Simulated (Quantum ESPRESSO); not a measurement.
# NbAl3 (I4/mmm) in Quantum ESPRESSO: settings compared, part 2 of 2

Quantum ESPRESSO 7.5. The steps go on from the part before.

## 5. Single point, LDA, 15.46 Å³/atom

File pw.in:

```
&CONTROL
  calculation = 'scf'
  prefix = 'pwscf'
  outdir = './tmp'
  pseudo_dir = './pseudo'
  tprnfor = .true.
  tstress = .true.
  disk_io = 'nowf'
/
&SYSTEM
  ibrav = 0
  nat = 4
  ntyp = 2
  ecutwfc = 45
  ecutrho = 360
  nbnd = 18
  occupations = 'smearing'
  smearing = 'fd'
  degauss = 0.00367493
/
&ELECTRONS
  conv_thr = 8d-10
  electron_maxstep = 120
  mixing_beta = 0.5
/
ATOMIC_SPECIES
Nb    92.9064 nb_lda_v1.uspp.F.UPF
Al    26.9815 al_lda_v1.uspp.F.UPF
CELL_PARAMETERS angstrom
  -1.9041168778    1.9041168778    4.2636410940
   1.9041168778   -1.9041168778    4.2636410940
   1.9041168778    1.9041168778   -4.2636410940
ATOMIC_POSITIONS crystal
Nb     0.0000000000    0.0000000000    0.0000000000
Al     0.2500000000    0.7500000000    0.5000000000
Al     0.7500000000    0.2500000000    0.5000000000
Al     0.5000000000    0.5000000000    0.0000000000
K_POINTS automatic
10 10 10 0 0 0
```

Launch:

```sh
$ OMP_NUM_THREADS=1 mpirun -n 2 pw.x -nk 2 -in pw.in > pw.out
```

It took 69 s on 2 MPI ranks of Intel Xeon Platinum 8375C at 2.90GHz (Ice Lake), shared host; peak memory 0.38 GiB.

It converged, with:

```yaml
Free_energy: -1879.6686 eV
Pressure: -1.6 GPa
Band_gap_on_the_k_mesh: none (metal or under the smearing width)
```

## 6. Single point, LDA, 15.77 Å³/atom

pw.in, as its differences from that of step 5:

```diff
@@ -29,5 +29,5 @@
 CELL_PARAMETERS angstrom
-  -1.9041168778    1.9041168778    4.2636410940
-   1.9041168778   -1.9041168778    4.2636410940
-   1.9041168778    1.9041168778   -4.2636410940
+  -1.9169829227    1.9169829227    4.2924503537
+   1.9169829227   -1.9169829227    4.2924503537
+   1.9169829227    1.9169829227   -4.2924503537
 ATOMIC_POSITIONS crystal
```

Potentials or basis: GBRV 1.5 LDA.

Launch:

```sh
$ OMP_NUM_THREADS=1 mpirun -n 2 pw.x -nk 2 -in pw.in > pw.out
```

Run time: 67 s. Hardware: 2 MPI ranks of Intel Xeon Platinum 8375C at 2.90GHz (Ice Lake), shared host; peak memory 0.38 GiB.

The run converged. Its results:

```yaml
Free_energy: -1879.6466 eV
Pressure: -4.2 GPa
Band_gap_on_the_k_mesh: none (metal or under the smearing width)
```

## 7. Single point, LDA, 16.09 Å³/atom

pw.in, as its differences from that of step 6:

```diff
@@ -29,5 +29,5 @@
 CELL_PARAMETERS angstrom
-  -1.9169829227    1.9169829227    4.2924503537
-   1.9169829227   -1.9169829227    4.2924503537
-   1.9169829227    1.9169829227   -4.2924503537
+  -1.9296785438    1.9296785438    4.3208780057
+   1.9296785438   -1.9296785438    4.3208780057
+   1.9296785438    1.9296785438   -4.3208780057
 ATOMIC_POSITIONS crystal
```

Launch:

```sh
$ OMP_NUM_THREADS=1 mpirun -n 2 pw.x -nk 2 -in pw.in > pw.out
```

Wall time 49 s (2 MPI ranks of Intel Xeon Platinum 8375C at 2.90GHz (Ice Lake), shared host); peak memory 0.38 GiB.

The run converged. Its results:

* Free energy: -1879.6053 eV
* Pressure: -6.5 GPa
* Band gap on the k mesh: none (metal or under the smearing width)

## 8. Single point, LDA, 16.40 Å³/atom

pw.in, as its differences from that of step 7:

```diff
@@ -29,5 +29,5 @@
 CELL_PARAMETERS angstrom
-  -1.9296785438    1.9296785438    4.3208780057
-   1.9296785438   -1.9296785438    4.3208780057
-   1.9296785438    1.9296785438   -4.3208780057
+  -1.9422092751    1.9422092751    4.3489364413
+   1.9422092751   -1.9422092751    4.3489364413
+   1.9422092751    1.9422092751   -4.3489364413
 ATOMIC_POSITIONS crystal
```

Launch:

```sh
$ OMP_NUM_THREADS=1 mpirun -n 2 pw.x -nk 2 -in pw.in > pw.out
```

It took 49 s on 2 MPI ranks of Intel Xeon Platinum 8375C at 2.90GHz (Ice Lake), shared host; peak memory 0.38 GiB.

It converged, with:

| Quantity | Value |
| --- | --- |
| Free energy | -1879.5466 eV |
| Pressure | -8.6 GPa |
| Band gap on the k mesh | none (metal or under the smearing width) |

## 9. Single point, LDA, 16.72 Å³/atom

pw.in, as its differences from that of step 8:

```diff
@@ -29,5 +29,5 @@
 CELL_PARAMETERS angstrom
-  -1.9422092751    1.9422092751    4.3489364413
-   1.9422092751   -1.9422092751    4.3489364413
-   1.9422092751    1.9422092751   -4.3489364413
+  -1.9545803683    1.9545803683    4.3766374202
+   1.9545803683   -1.9545803683    4.3766374202
+   1.9545803683    1.9545803683   -4.3766374202
 ATOMIC_POSITIONS crystal
```

Potentials or basis: GBRV 1.5 LDA.

Launch:

```sh
$ OMP_NUM_THREADS=1 mpirun -n 2 pw.x -nk 2 -in pw.in > pw.out
```

Wall time 56 s (2 MPI ranks of Intel Xeon Platinum 8375C at 2.90GHz (Ice Lake), shared host); peak memory 0.4 GiB.

Results (log left out):

- Free energy: -1879.4723 eV
- Pressure: -10.4 GPa
- Band gap on the k mesh: none (metal or under the smearing width)

## 10. Equation of state, LDA

This step only gathers the single runs of the series.

Results:

```
Equilibrium volume                        : 15.29 Å³/atom
Bulk modulus at fixed shape and positions : 139 GPa
Pressure derivative of the bulk modulus   : 4.1
```

Energy against volume, from the lowest point:
```csv
volume (Å³/atom),energy (meV/atom)
14.828,5.79
15.143,0.00
15.459,0.18
15.774,5.68
16.089,16.01
16.405,30.69
16.720,49.25
```

Caveat: the cell was scaled at fixed shape and fractional positions, which overstates the stiffness of a crystal with free parameters, most of all of layers and chains.

## 11. The reference run

An earlier run on the cell as given: functional PBEsol; potentials or basis GBRV 1.5 PBEsol; cutoff 612 eV; density cutoff 4898 eV; k mesh 10 × 10 × 10; occupations fermi-dirac, width 0.05 eV; no spin polarisation.

* Pressure: -1.3 GPa
* Band gap on the k mesh: none (metal or under the smearing width)

## 12. The runs side by side

```tsv
task	level	potentials or basis	form of the LDA correlation	gap on the mesh (eV)	pressure (GPa)
band structure	PBEsol	GBRV 1.5 PBEsol	-	none	-1.3
equation of state	LDA	GBRV 1.5 LDA	PZ81	-	-
single point	PBEsol	GBRV 1.5 PBEsol	-	none	-1.3
```

Alike in all rows: no spin polarisation; cell as given; k mesh 10 × 10 × 10; cutoff (eV) 612; smearing fermi-dirac 0.05 eV.

Caveats: the cell was scaled at fixed shape and fractional positions, which overstates the stiffness of a crystal with free parameters, most of all of layers and chains (some runs).

Absolute energies hang on the potentials; compare differences alone.
